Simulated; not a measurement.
**Molecular dynamics of LaThCN**

The computed numbers are results of PBEsol, scalar-relativistic (no spin polarisation) in a plane-wave PAW code at 420 eV, Γ-centred 2×2×4 mesh, 0.05 eV Gaussian smearing; PAW files: the program's generated set soft_2.

The chain of runs began from a structure of the Materials Project database, expanded in volume; all values here are this work's own. Such entries can be computed or ordered models and not known phases.

A 2×2×1 supercell of the relaxed crystal (16 atoms) starts from its ideal positions with Maxwell–Boltzmann velocities for 600 K; NVT with a Langevin thermostat, time step 2.0 fs.

```yaml
crystal:
  lattice:
    - [3.7627811899, 2.1724427325, 12.1692507458]
    - [-3.7627811899, 2.1724427325, 12.1692507458]
    - [0.0, -2.1724427331, 6.0846253728]
  atoms:
    - { symbol: C, position: [0.3763380225, 0.3763380225, 0.752676045] }
    - { symbol: La, position: [0.002815886, 0.002815886, 0.0056317721] }
    - { symbol: "N", position: [0.1180010637, 0.1180010637, 0.2360021273] }
    - { symbol: Th, position: [0.2528455278, 0.2528455278, 0.5056910555] }
    - { symbol: C, position: [0.3763380225, 0.8763380225, 0.752676045] }
    - { symbol: La, position: [0.002815886, 0.502815886, 0.0056317721] }
    - { symbol: "N", position: [0.1180010637, 0.6180010637, 0.2360021273] }
    - { symbol: Th, position: [0.2528455278, 0.7528455278, 0.5056910555] }
    - { symbol: C, position: [0.8763380225, 0.3763380225, 0.752676045] }
    - { symbol: La, position: [0.502815886, 0.002815886, 0.0056317721] }
    - { symbol: "N", position: [0.6180010637, 0.1180010637, 0.2360021273] }
    - { symbol: Th, position: [0.7528455278, 0.2528455278, 0.5056910555] }
    - { symbol: C, position: [0.8763380225, 0.8763380225, 0.752676045] }
    - { symbol: La, position: [0.502815886, 0.502815886, 0.0056317721] }
    - { symbol: "N", position: [0.6180010637, 0.6180010637, 0.2360021273] }
    - { symbol: Th, position: [0.7528455278, 0.7528455278, 0.5056910555] }
basis:
  ecutwfc: 420
  ecutrho_ratio: 4
kpoints:
  mp_grid: { grid: [2, 2, 4] }
hamiltonian:
  xc: pbesol
scf:
  occupations: { method: gaussian, width: 0.05 }
output:
  forces: true
  stress: true
  eigenvalues: true
md:
  timestep: 2.0
  n_steps: 20
  ensemble: nvt_langevin
  temperature: 600
  initial_velocities: maxwell_boltzmann
  seed: 409136
```

Launched as:
```sh
dft run input.yaml --threads 8 --pin off --max-ram 12288MiB --backend cpu --events-out ev --progress --plain --runs-dir out
```

Task: How do temperature, potential energy and pressure develop over the first steps?

Result: Kinetic energy flows into the lattice: the temperature goes from 562 K to a minimum of 294 K at 24 fs and stands at 359 K after 40 fs, with the potential energy 37 meV/atom over the start. Starting from the bottom of their wells, the modes swing together and trade kinetic for potential energy, and the thermostat adds or takes energy besides: kinetic plus potential energy has changed by 11 meV/atom at the last step. On so few atoms its random kicks make the temperature jump from step to step. The run is far too short for thermal averages. The temperature counts 3N degrees of freedom, and the pressure holds the kinetic part.

```
t (fs)  T (K)  E_pot − E_pot(0) (meV/atom)  P (GPa)  rms shift (Å)
   0.0    562                          0.0     0.20          0.000
   4.0    553                          1.1     0.43          0.028
   8.0    566                          4.3     0.62          0.055
  12.0    434                          9.6     0.68          0.080
  16.0    353                         15.4     0.80          0.101
  20.0    359                         21.6     0.96          0.118
  24.0    294                         26.4     1.05          0.131
  28.0    319                         29.8     1.15          0.141
  32.0    377                         32.6     1.15          0.151
  36.0    365                         34.7     1.02          0.157
  40.0    359                         36.9     0.90          0.161
```

Task: At t = 22.0 fs the atoms stand as follows. Give the forces (eV/Å).
```xyz
16
Lattice="3.763 2.172 12.169 -3.763 2.172 12.169 0.000 -2.172 6.085" Properties=species:S:1:pos:R:3 pbc="T T T"
C     0.033   -0.038   13.653
La   -0.005    0.000    0.127
N     0.186   -0.031    4.402
Th    0.047    0.026    9.262
C    -1.625    1.049   19.788
La   -1.853    1.059    6.155
N    -1.755    1.031   10.276
Th   -1.880    1.050   15.298
C     2.027    1.019   19.827
La    1.876    1.133    6.206
N     1.866    1.081   10.232
Th    1.823    1.127   15.269
C     0.125    2.153   25.916
La   -0.055    2.159   12.225
N    -0.010    2.151   16.508
Th   -0.039    2.149   21.394
```

Result: 
```tsv
atom	Fx	Fy	Fz
C1	0.21	0.20	0.41
La2	0.21	0.19	-0.29
N3	-0.53	0.12	-0.03
Th4	-0.57	-0.87	-0.97
C5	-0.74	0.23	0.22
La6	-0.25	-0.12	0.28
N7	-0.45	0.17	0.72
Th8	-0.26	0.13	-0.13
C9	-0.13	-0.14	0.02
La10	0.25	-0.71	-0.29
N11	0.48	0.39	0.69
Th12	0.54	-0.08	0.17
C13	-0.17	0.13	-0.13
La14	0.47	0.12	-0.12
N15	0.33	-0.01	-0.16
Th16	0.61	0.25	-0.38
```

Run time: 85 s on 8 threads of Arm Neoverse V2 (shared host), peak memory 1.3 GiB.

No spin–orbit coupling, a notable omission for heavy elements. The k-mesh is coarse, so small energy differences aren't converged.
